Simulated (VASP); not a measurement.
ZnCu2SnSe4:

```
CELL_PARAMETERS angstrom
-2.83251 2.83251 5.66312
2.83251 -2.83251 5.66312
2.83251 2.83251 -5.66312
ATOMIC_POSITIONS crystal
Zn 0.75000 0.25000 0.50000
Cu 0.25000 0.75000 0.50000
Cu 0.00000 0.00000 0.00000
Sn 0.50000 0.50000 0.00000
Se 0.62994 0.63986 0.53100
Se 0.10886 0.09894 0.46900
Se 0.90106 0.37006 0.00992
Se 0.36014 0.89114 0.99008
```

The cell comes from a database or a generator and needn't be the stable form of this composition.

Base run:

* Program: VASP 6.6.1
* Functional: r2SCAN
* Potentials or basis: VASP PAW PBE potentials, release 64 (Zn, Cu, Sn_d, Se)
* Cutoff: 520 eV
* k mesh: 10 × 10 × 10
* Occupations: methfessel-paxton, width 0.1 eV
* Spin: no spin polarisation

Its results: pressure 1.1 GPa; largest force 0.193 eV/Å.

Question: The run is repeated on the same cell with these changes: functional from r2SCAN to PBE. What comes out?

Answer: Pressure 3.5 GPa; largest force 0.047 eV/Å.

Caveats: the PAW data sets were made with another functional, which shifts forces and pressure a little (some runs); the run has no spin polarisation (some runs).

Wall times with 8 atoms in the input: PBE band structure, 24 min; r2SCAN band structure, 1.7 h. They ran on 4 MPI ranks of AMD EPYC 7R13 (Zen 3). Launch command: `mpirun -np 4 vasp_std > vasp.out`. Each time covers all that its run computed. The hosts were shared, so the times are rough.
